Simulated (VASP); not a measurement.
Crystal: SiC (Moissanite 3C).

```
Si C
1.0
     0.00000    2.17900    2.17900
     2.17900    0.00000    2.17900
     2.17900    2.17900    0.00000
Si C
1 1
Cartesian
  0.0000 0.0000 0.0000
  3.2685 3.2685 3.2685
```

- Program: VASP 6.6.1
- Task: relaxation of cell and atoms
- Functional: BLYP
- Dispersion: D3
- Potentials or basis: VASP PAW PBE potentials, release 64 (Si, C)
- Cutoff: 600 eV
- k mesh: 10 × 10 × 10
- Occupations: fermi-dirac, width 0.05 eV
- Spin: no spin polarisation

At the start: pressure 4.9 GPa; volume 10.35 Å³/atom.

Problem. How do energy, volume and symmetry change on relaxing?

Solution. Over 3 steps the energy falls by 3.6 meV/atom and the volume is 10.59 Å³/atom (+2.3 %); space group F-43m (No. 216, to 0.05 Å).

The path:
| step | energy change (eV) | largest force (eV/Å) | pressure (GPa) | volume (Å³) |
| --- | --- | --- | --- | --- |
| 1 | 0.0000 | 0.0000 | 4.92 | 20.69 |
| 2 | -0.0004 | 0.0000 | -4.42 | 21.66 |
| 3 | -0.0072 | 0.0000 | -0.01 | 21.17 |

Final structure:
```cif
data_structure
_symmetry_space_group_name_H-M 'P 1'
_symmetry_Int_Tables_number 1
_cell_length_a 3.1053
_cell_length_b 3.1053
_cell_length_c 3.1053
_cell_angle_alpha 60.000
_cell_angle_beta 60.000
_cell_angle_gamma 60.000
_cell_volume 21.17
loop_
_atom_site_label
_atom_site_type_symbol
_atom_site_fract_x
_atom_site_fract_y
_atom_site_fract_z
_atom_site_occupancy
Si1 Si 0.00000 0.00000 0.00000 1
C1 C 0.75000 0.75000 0.75000 1
```

Caveat: the PAW data sets were made with another functional, which shifts forces and pressure a little.

Run time: the BLYP+D3 cell relaxation behind this (2 atoms in its input) took 41 s of wall time on one MPI rank of Intel Xeon Platinum 8488C (Sapphire Rapids). Command: `mpirun -np 1 vasp_std > vasp.out`. The host was shared with other jobs.
